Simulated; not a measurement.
Debugging a projected density of states of MoS₂, space group P-3m1 (unnamed code's Python interface).

`pdos.py`
```python
"""Which atoms and shells make the states of MoS2."""

import dft as az
import numpy as np

config = {
    "functional": "r2scan",
    "vdw": "d4",
    "ecut": 530,
    "mesh": (8, 8, 4),
    "smearing": "gaussian",
    "sigma": 0.1,
    "n_empty": 12,
}

lattice = az.Lattice.of(
    (3.227465, 0.0, 0.0),
    (-1.613732, 2.795066, 0.0),
    (0.0, 0.0, 6.312473),
)
sites = [
    ("Mo", (0.0, 0.0, 0.5)),
    ("S", (1 / 3, 2 / 3, 0.255319)),
    ("S", (2 / 3, 1 / 3, 0.744681)),
]
crystal = az.Crystal(lattice=lattice)
for symbol, position in sites:
    crystal = crystal.atom(symbol, position)

calculation = crystal
calculation = calculation.functional(config["functional"], dispersion=config["vdw"])
calculation = calculation.basis(config["ecut"])
calculation = calculation.kpoints(*config["mesh"])
calculation = calculation.occupations(config["smearing"], width=config["sigma"])
calculation = calculation.scf(extra_bands=config["n_empty"])
calculation = calculation.density_of_states(projected=True, method="smearing", broadening_width=0.15, energy_step=0.1)
session = calculation.session()
planned = session.plan(threads=1)
out = planned.execute()
rep = out.report

dos = out.density_of_states()
energy = np.asarray(dos.energies_ev) - dos.fermi_ev
curves = {}
for site in out.projected_density_of_states().sites:
    for shell in site.shells:
        weight = sum(np.sum(curve.g_bin_mean_per_ev, axis=0) for curve in shell.curves)
        name = f"{site.species} {shell.label}"
        curves[name] = curves.get(name, 0) + weight

step = energy[1] - energy[0]
windows = [(-8, -4), (-4, 0), (0, 4)]
print("states by shell in windows of E - E_F (eV):", windows)
for name, g in curves.items():
    print(f"{name:8s}", " ".join(f"{step * g[(energy >= a) & (energy < b)].sum():8.3f}" for a, b in windows))
filled = (energy < 0) & (energy > -8)
for name, g in curves.items():
    if g[filled].sum() * step > 0.5:
        print(f"centre of {name}: {np.average(energy[filled], weights=g[filled]):.2f} eV")
```

`python pdos.py` gives:
```text
Traceback (most recent call last):
  File "pdos.py", line 31, in <module>
    calculation = calculation.functional(config["functional"], dispersion=config["vdw"])
                  ^^^^^^^^^^^^^^^^^^^^^^
AttributeError: 'Crystal' object has no attribute 'functional'
```

Find the fault and give the corrected script.

The fault: settings are called on the crystal, without .calculation(). The change:

`pdos.py`:
```python
"""Which atoms and shells make the states of MoS2."""

import dft as az
import numpy as np

config = {
    "functional": "r2scan",
    "vdw": "d4",
    "ecut": 530,
    "mesh": (8, 8, 4),
    "smearing": "gaussian",
    "sigma": 0.1,
    "n_empty": 12,
}

lattice = az.Lattice.of(
    (3.227465, 0.0, 0.0),
    (-1.613732, 2.795066, 0.0),
    (0.0, 0.0, 6.312473),
)
sites = [
    ("Mo", (0.0, 0.0, 0.5)),
    ("S", (1 / 3, 2 / 3, 0.255319)),
    ("S", (2 / 3, 1 / 3, 0.744681)),
]
crystal = az.Crystal(lattice=lattice)
for symbol, position in sites:
    crystal = crystal.atom(symbol, position)

calculation = crystal.calculation()
calculation = calculation.functional(config["functional"], dispersion=config["vdw"])
calculation = calculation.basis(config["ecut"])
calculation = calculation.kpoints(*config["mesh"])
calculation = calculation.occupations(config["smearing"], width=config["sigma"])
calculation = calculation.scf(extra_bands=config["n_empty"])
calculation = calculation.density_of_states(projected=True, method="smearing", broadening_width=0.15, energy_step=0.1)
session = calculation.session()
planned = session.plan(threads=1)
out = planned.execute()
rep = out.report

dos = out.density_of_states()
energy = np.asarray(dos.energies_ev) - dos.fermi_ev
curves = {}
for site in out.projected_density_of_states().sites:
    for shell in site.shells:
        weight = sum(np.sum(curve.g_bin_mean_per_ev, axis=0) for curve in shell.curves)
        name = f"{site.species} {shell.label}"
        curves[name] = curves.get(name, 0) + weight

step = energy[1] - energy[0]
windows = [(-8, -4), (-4, 0), (0, 4)]
print("states by shell in windows of E - E_F (eV):", windows)
for name, g in curves.items():
    print(f"{name:8s}", " ".join(f"{step * g[(energy >= a) & (energy < b)].sum():8.3f}" for a, b in windows))
filled = (energy < 0) & (energy > -8)
for name, g in curves.items():
    if g[filled].sum() * step > 0.5:
        print(f"centre of {name}: {np.average(energy[filled], weights=g[filled]):.2f} eV")
```

After the fix:

```console
$ python pdos.py
states by shell in windows of E - E_F (eV): [(-8, -4), (-4, 0), (0, 4)]
Mo 4S       0.017    0.002    0.001
Mo 5S       0.145    0.028    0.068
Mo 4P       0.037    0.029    0.002
Mo 4D       2.533    2.125    4.171
S 3S        0.244    0.135    0.130
S 3P        4.729    3.729    2.486
centre of Mo 4D: -3.58 eV
centre of S 3P: -4.00 eV
```

Caveats:
- The run is spin-unpolarised.
- Dispersion corrections can be off by several per cent in the lattices of metals, and by several GPa in the pressure at a fixed cell.
- The mesh is modest for a metal, so energies can be off by several to tens of meV an atom and pressures by half a GPa or more; differences at equal mesh fare better.
- This cell is a computed structure, which may not be the phase found in nature.
- Curves are summed over the cell's atoms. Only shells that the potentials hold have channels, so projections don't add up to the total, least of all where a shell is missing (p of most metals); heights and places of peaks move with the mesh.
- The density of states is complete only as far up as bands were computed.
- A band centre counts only the states inside the window taken.
- Run time: 6.5 s on 1 thread of Arm Neoverse V2, on a shared host, peak memory 0.5 GiB.

(Lines on the test bed's own set-up are left out of the output.)
